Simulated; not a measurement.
Runs of the program on LiO. Symmetry: P4/mmm, No. 123, tetragonal system. The conventional cell has a = 2.672 Å, b = 2.672 Å, c = 2.132 Å, α = 90.00°, β = 90.00°, γ = 90.00°. Around O (site symmetry 4/mmm) lie 2 O at 2.13 Å and 8 Li at 2.17 Å. Around Li (site symmetry 4/mmm) lie 2 Li at 2.13 Å and 8 O at 2.17 Å. The cell comes from a database or a generator and needn't be the stable form of this composition.

```tsv
level	cutoff (eV)	gap on the mesh (eV)	pressure (GPa)
PBEsol	420	none	-5.6
RPBE	420	none	(a)
BLYP	420	none	1.2
r2SCAN	500	none	-5.7
revPBE	420	none	(b)
LDA	420	none	-10.9
```

Alike in all rows: task band structure; potentials or basis built-in PAW; no spin polarisation; cell as given; k mesh 10 × 10 × 12; smearing fermi-dirac 0.05 eV.

Problem. Fill in the values left out.

Solution. (a) 3.0; (b) 2.2.

Caveats: an odd number of electrons without spin polarisation forces a metal; a magnetic or distorted state may lie lower; the PAW data sets come from PBE, with cores solved anew for the run's functional, which leaves a small shift of forces and pressure.

A gap of «none» marks a metal or a gap under the smearing width.

Runs at the PBE level aren't shown here.

Wall-clock times with 2 atoms in the input: LDA band structure, 0.72 s; PBEsol band structure, 0.76 s; BLYP band structure, 0.77 s; RPBE band structure, 0.9 s; revPBE band structure, 0.92 s; r2SCAN band structure, 1.3 s. They ran on 2 threads of Intel Xeon 6975P-C (Granite Rapids). This isn't a like-for-like benchmark. The hosts were shared with other jobs. The program was a development build.
